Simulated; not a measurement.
The calculation used DFT PBE, scalar-relativistic, plane waves, PAW. All cells share a 420 eV cutoff and Γ-centred k meshes spaced at most about 0.3 Å⁻¹ (about 0.25 or finer for metals, 2π included). No spin polarisation.

All energies are static (0 K, no zero-point motion).

Compare these two cells of Ti₂Ga, each relaxed at this level.

A.

Space group P6_3/mmc (No. 194). a = 4.530 Å, b = 4.530 Å, c = 5.471 Å, α = 90.00°, β = 90.00°, γ = 120.00°
```json
{"atom": "Ti", "site": "2d", "symmetry": "-6m2", "x": "0.6667", "y": "0.3333", "z": "0.2500"}
{"atom": "Ti", "site": "2a", "symmetry": "-3m.", "x": "0.0000", "y": "0.0000", "z": "0.0000"}
{"atom": "Ga", "site": "2c", "symmetry": "-6m2", "x": "0.6667", "y": "0.3333", "z": "0.7500"}
```

B.

Space group R-3m:H (No. 166). a = 2.959 Å, b = 2.959 Å, c = 20.221 Å, α = 90.00°, β = 90.00°, γ = 120.00°
| atom | site | symmetry | x | y | z |
| --- | --- | --- | --- | --- | --- |
| Ti | 6c | 3m | 0.6667 | 0.3333 | 0.1118 |
| Ga | 3a | -3m | 0.0000 | 0.0000 | 0.0000 |

Question: Which is lower in energy, and by how much?

Answer: A is lower, by 212 meV/atom. A has the Ni2In type, space group P6_3/mmc (No. 194), 16.2 Å³/atom and no gap on its mesh; B has space group R-3m (No. 166), 17.0 Å³/atom and no gap. Counting all near atoms (those within 1.25 times the shortest distance at each site; a slash parts the counts of unlike sites), A has Ti 11/14, Ga 11 and B has Ti 12, Ga 12. The denser one is the lower, and pressure would at first widen the difference. In A, around Ti on a site of symmetry -6m2 lie 5 Ga at 2.62–2.74 Å and 6 Ti at 2.95 Å; Ti on a site of symmetry -3m is surrounded by 2 Ti at 2.74 Å, 6 Ga at 2.95 Å and 6 Ti at 2.95 Å; Ga is surrounded by 5 Ti at 2.62–2.74 Å and 6 Ti at 2.95 Å. In B, Ti is surrounded by 9 Ti at 2.80–2.96 Å and 3 Ga at 2.83 Å; around Ga lie 6 Ti at 2.83 Å and 6 Ga at 2.96 Å. Origin: A, reached from a cell as deposited in COD, among other starts; B, invented.

Cells relaxed within their symmetry can be saddle points.
